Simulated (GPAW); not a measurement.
# ZnS (F-43m) in GPAW: notebook, part 2 of 3

GPAW 26.7.0. Earlier steps stand in the parts before.

**3. Band structure, MS2**

The input, run.py:

```python
from ase.dft.bandgap import bandgap
from ase.io import read, write
from ase.units import GPa
from gpaw import GPAW, PW

atoms = read('POSCAR')

calc = GPAW(mode=PW(600),
            xc='MGGA_X_MS2+GGA_C_REGTPSS',
            kpts={'size': (7, 7, 7), 'gamma': True},
            occupations={'name': 'fermi-dirac', 'width': 0.05},
            nbands=18,
            convergence={'density': 1e-05, 'energy': 1e-05},
            maxiter=150,
            txt='gpaw.txt')
atoms.calc = calc
energy = atoms.get_potential_energy()
forces = atoms.get_forces()
stress = atoms.get_stress()
calc.write('gs.gpw')
write('result.traj', atoms)
print(f'Energy: {energy:.6f} eV')
print('Forces (eV/A):')
print(forces.round(4))
print('Stress (GPa):', (stress / GPa).round(3))
print('Fermi level:', round(calc.get_fermi_level(), 4), 'eV')
print(f'Gap: {bandgap(calc)[0]:.4f} eV, direct: {bandgap(calc, direct=True)[0]:.4f} eV')

path = atoms.cell.bandpath('GXWKGLUWLK,UX', npoints=60, eps=1e-4)
bs_calc = calc.fixed_density(kpts=path, symmetry='off', nbands=28,
                             convergence={'bands': 'CBM+6.0', 'eigenstates': 1e-6}, txt='bands.txt')
bs = bs_calc.band_structure()
bs.write('bs.json')
print(f'Gap on the path: {bandgap(bs_calc)[0]:.4f} eV')
```

The input, POSCAR:

```
ZnS
1.0
    0.0000000000      2.7020000000      2.7020000000
    2.7020000000      0.0000000000      2.7020000000
    2.7020000000      2.7020000000      0.0000000000
Zn S
1 1
Direct
    0.7500000000      0.7500000000      0.7500000000
    0.0000000000      0.0000000000      0.0000000000
```

Potentials or basis: GPAW PAW data sets (gpaw-data 1.2.1), pw.

On the command line:

```sh
$ OMP_NUM_THREADS=1 python run.py
```

gpaw.txt:

```text
__  _  _
 | _ |_)|_||  |
 |__||  | ||/\| - 26.7.0

Input parameters:
  mode=PW(ecut=600.0),
  convergence={'density': 1e-05, 'energy': 1e-05},
  kpts=MonkhorstPack(size=(7, 7, 7), gamma=True),
  maxiter=150,
  nbands=18,
  occupations=Occupations(name='fermi-dirac', width=0.05),
  xc=XC(name='MGGA_X_MS2+GGA_C_REGTPSS')

Diagonalizing LCAO Hamiltonian
Converting LCAO to pw mode

                    Zn

       S

Atoms  # Å, Bohr magnetons
|   | symbol |        x |        y |        z |    initial magnetic moments |
|---|--------|----------|----------|----------|-----------------------------|
| 0 |     Zn | 4.053000 | 4.053000 | 4.053000 | ( 0.0000,  0.0000,  0.0000) |
| 1 |      S | 0.000000 | 0.000000 | 0.000000 | ( 0.0000,  0.0000,  0.0000) |

Unit cell  # Å
| periodic |        x |        y |        z |  lengths |    angles |
|----------|----------|----------|----------|----------|-----------|
|      yes | 0.000000 | 2.702000 | 2.702000 | 3.821205 | 60.000000 |
|      yes | 2.702000 | 0.000000 | 2.702000 | 3.821205 | 60.000000 |
|      yes | 2.702000 | 2.702000 | 0.000000 | 3.821205 | 60.000000 |

Number of symmetries: 24
Symmetry operations  # r_c * U_cc + t_c -> r_c
|    | kind |            matrix            |
|----|------|------------------------------|
|  0 |  E   |  1, 0, 0,  0, 1, 0,  0, 0, 1 |
|  1 |  σ   |  1, 0, 0,  0, 0, 1,  0, 1, 0 |
|  2 |  σ   |  1, 0,-1,  0, 1,-1,  0, 0,-1 |
|  3 |  C3  |  1, 0,-1,  0, 0,-1,  0, 1,-1 |
|  4 |  C3  |  1,-1, 0,  0,-1, 1,  0,-1, 0 |
|  5 |  σ   |  1,-1, 0,  0,-1, 0,  0,-1, 1 |
|  6 |  σ   |  0, 1, 0,  1, 0, 0,  0, 0, 1 |
|  7 |  C3  |  0, 1, 0,  0, 0, 1,  1, 0, 0 |
|  8 |  C2  |  0, 1,-1,  1, 0,-1,  0, 0,-1 |
|  9 |  S4  |  0, 1,-1,  0, 0,-1,  1, 0,-1 |
| 10 |  C3  |  0, 0, 1,  1, 0, 0,  0, 1, 0 |
| 11 |  σ   |  0, 0, 1,  0, 1, 0,  1, 0, 0 |
| 12 |  S4  |  0, 0,-1,  1, 0,-1,  0, 1,-1 |
| 13 |  C3  |  0, 0,-1,  0, 1,-1,  1, 0,-1 |
| 14 |  S4  |  0,-1, 1,  1,-1, 0,  0,-1, 0 |
| 15 |  C2  |  0,-1, 1,  0,-1, 0,  1,-1, 0 |
| 16 |  C3  |  0,-1, 0,  1,-1, 0,  0,-1, 1 |
| 17 |  S4  |  0,-1, 0,  0,-1, 1,  1,-1, 0 |
| 18 |  S4  | -1, 1, 0, -1, 0, 1, -1, 0, 0 |
| 19 |  C3  | -1, 1, 0, -1, 0, 0, -1, 0, 1 |
| 20 |  C3  | -1, 0, 1, -1, 1, 0, -1, 0, 0 |
| 21 |  S4  | -1, 0, 1, -1, 0, 0, -1, 1, 0 |
| 22 |  σ   | -1, 0, 0, -1, 1, 0, -1, 0, 1 |
| 23 |  C2  | -1, 0, 0, -1, 0, 1, -1, 1, 0 |

BZ-sampling:
  Number of BZ points: 343
  Number of IBZ points: 20

  Monkhorst-Pack size: [7, 7, 7]
  Monkhorst-Pack shift: [0, 0, 0]

K-points  # in reciprocal-cell coordinates
|     |                                coordinates |     weight |
|-----|--------------------------------------------|------------|
|   0 | (  0.00000000,   0.00000000,   0.00000000) | 0.00291545 |
|   1 | (  0.14285714,   0.14285714,   0.00000000) | 0.01749271 |
|   2 | (  0.14285714,   0.14285714,   0.14285714) | 0.02332362 |
|   3 | (  0.28571429,   0.14285714,   0.14285714) | 0.03498542 |
|   4 | (  0.28571429,   0.28571429,   0.00000000) | 0.01749271 |
|   5 | (  0.28571429,   0.28571429,   0.14285714) | 0.06997085 |
|   6 | (  0.28571429,   0.28571429,   0.28571429) | 0.02332362 |
|   7 | (  0.42857143,  -0.28571429,  -0.28571429) | 0.03498542 |
|   8 | (  0.42857143,   0.28571429,  -0.42857143) | 0.13994169 |
|   9 | (  0.42857143,   0.28571429,  -0.28571429) | 0.06997085 |
| ... |                                            |            |
|  19 | (  0.42857143,   0.42857143,   0.42857143) | 0.02332362 |

Plane wave coefficients: 1363
Cutoff: 600.0 eV

Spin-components: 1 (collinear spins)
Bands:           18
Projectors:      11
Spin-degeneracy: 2
Datatype:        complex128

Parallelization:
  kpt:    1
  domain: 1
  band:   1

Density:
  Valence electrons: 18.0
  Components: 1
  Grid points: [24 24 24]
  Charge: 0.0  # |e|

Potential:
  Grid points: [24 24 24]

species:
  Zn:
    name:    Zinc
    Z:       30.0
    valence: 12
    core:    18
    charge:  0.0  # [|e|]
    compensation charges:
      type: gauss
      rc: 0.37  # [Å]
      lmax: 2
    cutoffs:
      filter: 2.14  # [Å]
      core: 2.28  # [Å]
    projectors
    | kind |    occ | energy [eV] | rcut [Å] |
    |------|--------|-------------|----------|
    |   4s |  2.000 |      -5.977 |    1.286 |
    |   4p |  0.000 |      -1.117 |    1.270 |
    |   3d | 10.000 |     -10.142 |    1.180 |
    |    s |        |      21.234 |    1.286 |
    |    p |        |      26.095 |    1.270 |
    |    d |        |      17.070 |    1.180 |

    Using partial waves for Zn as LCAO basis

  S:
    name:    Sulfur
    Z:       16.0
    valence: 6
    core:    10
    charge:  0.0  # [|e|]
    compensation charges:
      type: gauss
      rc: 0.24  # [Å]
      lmax: 2
    cutoffs:
      filter: 1.77  # [Å]
      core: 1.66  # [Å]
    projectors
    | kind |    occ | energy [eV] | rcut [Å] |
    |------|--------|-------------|----------|
    |   3s |  2.000 |     -17.254 |    0.974 |
    |   3p |  4.000 |      -7.008 |    0.979 |
    |    s |        |       9.957 |    0.974 |
    |    p |        |      20.203 |    0.979 |
    |    d |        |       0.000 |    0.900 |

    Using partial waves for S as LCAO basis

Reference energy: -59718.946550  # eV

eigensolver:
  PPCG
  Converge bands: occupied
  niter=2

density mixing:
  MSR1-Mixer
  Pratt-step length: 0.05
  Maximum mixing coefficient: 0.75
  Old densities: 10
  SVD Regularization: 0.005
  Good broyden scale: 1.0
  Trust region scale: 1.0
  Backstep threshold: 4.0
  History deletion threshold: 6.0
  Fourier metric: weight=20.0, sigma=0.015

occupation numbers:
  Fermi-Dirac:
    width: 0.0500  # eV

poisson solver:
  ecut: 4800.0  # eV

xc functional:
  name: MGGA_X_MS2+GGA_C_REGTPSS with 2 nearest neighbor stencil

convergence criteria:
- Maximum integral of absolute [dens]ity change: 1e-05 electrons / valence electron
- Maximum [total energy] change in last 3 cyles: 1e-05 eV / valence electron
- Maximum integral of absolute [eigenst]ate change: 4e-08 eV^2 / valence electron
maximum number of iterations: 150

SCF iterations
|iter     | |      energy | eigst |  dens |
|---------|-|-------------|-------|-------|
|iter:   1| |  -19.320795 | +0.17 |       |
|iter:   2| |  -12.573488 | +0.18 | -1.16 |
|iter:   3| |  -12.491759 | -1.63 | -1.23 |
|iter:   4| |  -12.454420 | -1.86 | -1.36 |
|iter:   5| |  -12.477133 | -1.82 | -1.54 |
|iter:   6| |  -12.497630 | -2.42 | -1.76 |
|iter:   7| |  -12.500682 | -2.80 | -2.23 |
|iter:   8| |  -12.500709 | -4.42 | -2.62 |
|iter:   9| |  -12.500674c| -4.64 | -2.81 |
|iter:  10| |  -12.500665c| -6.18 | -3.12 |
|iter:  11| |  -12.500620c| -4.77 | -3.16 |
|iter:  12| |  -12.500620c| -6.34 | -3.99 |
|iter:  13| |  -12.500620c| -7.64c| -4.35 |
|iter:  14| |  -12.500620c| -8.45c| -5.02c|

Converged in 14 steps
Energy contributions relative to reference atoms: (reference = -59718.946550)

Energy contributions:
  Kinetic:           5.501169
  Coulomb:          -4.046901
  Zero:              0.106865
  External:          0.000000
  Xc:              -14.061753
  Entropy:          -0.000000
  Spinorbit:         0.000000
  ----------------------------
  Free energy:     -12.500620
  Extrapolated:    -12.500620

dipole moment: (-14.587801, -14.587801, -14.587801)  # |e|*Ang

Fermi level: 4.492
Eigenvalues  # (at kpt = [0.000, 0.000, 0.000])
| band index |      eig [eV] | occ [0-2] |
|------------|---------------|-----------|
|          0 |       -10.252 |     2.000 |
|          1 |        -2.684 |     2.000 |
|          2 |        -2.684 |     2.000 |
|          3 |        -2.684 |     2.000 |
|          4 |        -2.128 |     2.000 |
|          5 |        -2.128 |     2.000 |
[... 10 lines left out ...]
|         16 |        18.422 |     0.000 |
|         17 |        18.422 |     0.000 |

Gap: 2.463 eV
Transition (v -> c):
  (s=0, k=0, n=8, [0.00, 0.00, 0.00]) -> (s=0, k=0, n=9, [0.00, 0.00, 0.00])
No difference between direct/indirect transitions

Forces  # eV/Ang
|        x |        y |       z |
|----------|----------|---------|
| -0.00000 |  0.00000 | 0.00000 |  # Zn   0
| -0.00000 | -0.00000 | 0.00000 |  # S    1

Stress tensor  # eV/Ang^3
|         x |         y |         z |
|-----------|-----------|-----------|
|  0.002593 | -0.000000 | -0.000000 |
| -0.000000 |  0.002593 |  0.000000 |
| -0.000000 |  0.000000 |  0.002593 |

# Writing to gs.gpw (mode='')
```

What came out:

- Free energy: -12.5006 eV
- Pressure: -0.4 GPa
- Band gap on the k mesh: 2.46 eV, direct
- Band gap along the path: 2.46 eV, direct

Levels at the corners of the path, in eV from the valence-band top:
```csv
point,band 6,band 7,band 8,band 9,band 10,band 11,band 12,band 13
Γ,-5.63,0.00,0.00,0.00,2.46,6.79,6.79,6.79
X,-5.44,-4.51,-2.26,-2.26,3.63,4.43,11.38,12.54
W,-5.25,-4.59,-2.79,-2.72,5.91,6.49,8.31,8.52
K,-5.30,-4.63,-3.13,-1.84,4.42,6.32,9.72,10.23
Γ,-5.63,0.00,0.00,0.00,2.46,6.79,6.79,6.79
L,-5.46,-5.34,-0.88,-0.88,3.70,7.30,7.30,9.12
U,-5.30,-4.63,-3.13,-1.84,4.42,6.32,9.72,10.23
W,-5.25,-4.59,-2.79,-2.72,5.91,6.49,8.31,8.52
L,-5.46,-5.34,-0.88,-0.88,3.70,7.30,7.30,9.12
K,-5.30,-4.63,-3.13,-1.84,4.42,6.32,9.72,10.23
U,-5.30,-4.63,-3.13,-1.84,4.42,6.32,9.72,10.23
X,-5.44,-4.51,-2.26,-2.26,3.63,4.43,11.38,12.54
```

Caveat: the PAW data sets were made with another functional, which shifts forces and pressure a little.

**4. Equation of state, LDA**

The input, run.py:

```python
from ase import Atoms
from ase.eos import EquationOfState
from ase.io import Trajectory
from ase.units import GPa
from gpaw import GPAW, PW, setup_paths

setup_paths.insert(0, '.')

atoms = Atoms(['Zn', 'S'],
              cell=[[0.0, 2.702, 2.702],
                    [2.702, 0.0, 2.702],
                    [2.702, 2.702, 0.0]],
              scaled_positions=[[0.75, 0.75, 0.75],
                                [0.0, 0.0, 0.0]],
              pbc=True)

traj = Trajectory('eos.traj', 'w')
volumes, energies = [], []
for x in [0.94, 0.96, 0.98, 1.0, 1.02, 1.04, 1.06]:
    a = atoms.copy()
    a.set_cell(atoms.cell * x**(1 / 3), scale_atoms=True)
    calc = GPAW(mode=PW(600),
                xc='LDA',
                kpts={'size': (7, 7, 7), 'gamma': True},
                occupations={'name': 'fermi-dirac', 'width': 0.05},
                nbands=18,
                convergence={'density': 1e-05, 'energy': 1e-05},
                maxiter=150,
                txt=f'eos-{x:.2f}.txt')
    a.calc = calc
    energies.append(a.get_potential_energy(force_consistent=True))
    volumes.append(a.get_volume())
    p = -a.get_stress()[:3].mean() / GPa
    calc.write(f'eos-{x:.2f}.gpw')
    traj.write(a)
    print(f'{x:.2f} {volumes[-1]:10.4f} A^3 {energies[-1]:14.6f} eV {p:9.3f} GPa', flush=True)

v0, e0, B = EquationOfState(volumes, energies, eos='birchmurnaghan').fit()
print(f'V0 = {v0:.4f} A^3, E0 = {e0:.6f} eV, B0 = {B / GPa:.2f} GPa')
```

Potentials or basis: PAW data sets generated in the run's folder for this functional, pw.

On the command line:

```sh
$ gpaw-setup -f LDA S Zn
$ OMP_NUM_THREADS=1 python run.py
```

Hardware: 1 thread of Arm Neoverse V1, shared host.

It converged, with:

```
Equilibrium volume : 18.50 Å³/atom (rough: see the caveat)
Bulk modulus       : 87 GPa (rough)
```

Energy against volume, from the lowest point:
| volume (Å³/atom) | energy (meV/atom) |
| --- | --- |
| 18.543 | 0.00 |
| 18.938 | 2.71 |
| 19.332 | 9.43 |
| 19.727 | 19.72 |
| 20.121 | 33.21 |
| 20.516 | 49.52 |
| 20.910 | 68.34 |

Caveat: the minimum lies near or beyond the end of the volumes run.

**5. Band structure, PBE**

The input, run.py:

```python
from ase.dft.bandgap import bandgap
from ase.io import read, write
from ase.units import GPa
from gpaw import GPAW, PW, setup_paths

setup_paths.insert(0, '.')

atoms = read('ZnS.xyz')

calc = GPAW(mode=PW(600),
            xc='PBE',
            kpts={'size': (7, 7, 7), 'gamma': True},
            occupations={'name': 'fermi-dirac', 'width': 0.05},
            nbands=18,
            convergence={'density': 1e-05, 'energy': 1e-05},
            maxiter=150,
            txt='gpaw.txt')
atoms.calc = calc
energy = atoms.get_potential_energy()
forces = atoms.get_forces()
stress = atoms.get_stress()
calc.write('gs.gpw')
write('result.traj', atoms)
print(f'Energy: {energy:.6f} eV')
print('Forces (eV/A):')
print(forces.round(4))
print('Stress (GPa):', (stress / GPa).round(3))
print('Fermi level:', round(calc.get_fermi_level(), 4), 'eV')
print(f'Gap: {bandgap(calc)[0]:.4f} eV, direct: {bandgap(calc, direct=True)[0]:.4f} eV')

path = atoms.cell.bandpath('GXWKGLUWLK,UX', npoints=80, eps=1e-4)
bs_calc = calc.fixed_density(kpts=path, symmetry='off', nbands=28,
                             convergence={'bands': 'CBM+6.0', 'eigenstates': 1e-6}, txt='bands.txt')
bs = bs_calc.band_structure()
bs.write('bs.json')
print(f'Gap on the path: {bandgap(bs_calc)[0]:.4f} eV')
```

The input, ZnS.xyz:

```xyz
2
Lattice="0.0000000000 2.7020000000 2.7020000000 2.7020000000 0.0000000000 2.7020000000 2.7020000000 2.7020000000 0.0000000000" Properties=species:S:1:pos:R:3 pbc="T T T"
Zn     4.0530000000      4.0530000000      4.0530000000
S      0.0000000000      0.0000000000      0.0000000000
```

On the command line:

```sh
$ gpaw-setup -f PBE S Zn
$ OMP_NUM_THREADS=1 python run.py
```

It converged, with:

```
Free energy             : -6.9215 eV
Pressure                : 1.6 GPa
Band gap on the k mesh  : 2.10 eV, direct
Band gap along the path : 2.10 eV, direct
```

Levels at the corners of the path, in eV from the valence-band top:
| point | band 5 | band 6 | band 7 | band 8 | band 9 | band 10 | band 11 | band 12 | band 13 |
| --- | --- | --- | --- | --- | --- | --- | --- | --- | --- |
| Γ | -5.82 | -5.82 | 0.00 | 0.00 | 0.00 | 2.10 | 6.37 | 6.37 | 6.37 |
| X | -5.75 | -5.60 | -4.55 | -2.22 | -2.22 | 3.40 | 4.07 | 10.96 | 11.93 |
| W | -5.86 | -5.42 | -4.58 | -2.75 | -2.71 | 5.68 | 6.03 | 7.85 | 8.20 |
| K | -5.79 | -5.47 | -4.61 | -3.11 | -1.80 | 4.12 | 5.95 | 9.35 | 9.73 |
| Γ | -5.82 | -5.82 | 0.00 | 0.00 | 0.00 | 2.10 | 6.37 | 6.37 | 6.37 |
| L | -5.79 | -5.62 | -5.29 | -0.86 | -0.86 | 3.31 | 6.89 | 6.89 | 8.86 |
| U | -5.79 | -5.47 | -4.61 | -3.11 | -1.80 | 4.12 | 5.95 | 9.35 | 9.73 |
| W | -5.86 | -5.42 | -4.58 | -2.75 | -2.71 | 5.68 | 6.03 | 7.85 | 8.20 |
| L | -5.79 | -5.62 | -5.29 | -0.86 | -0.86 | 3.31 | 6.89 | 6.89 | 8.86 |
| K | -5.79 | -5.47 | -4.61 | -3.11 | -1.80 | 4.12 | 5.95 | 9.35 | 9.73 |
| U | -5.79 | -5.47 | -4.61 | -3.11 | -1.80 | 4.12 | 5.95 | 9.35 | 9.73 |
| X | -5.75 | -5.60 | -4.55 | -2.22 | -2.22 | 3.40 | 4.07 | 10.96 | 11.93 |

(Part 2 of 3 ends here.)
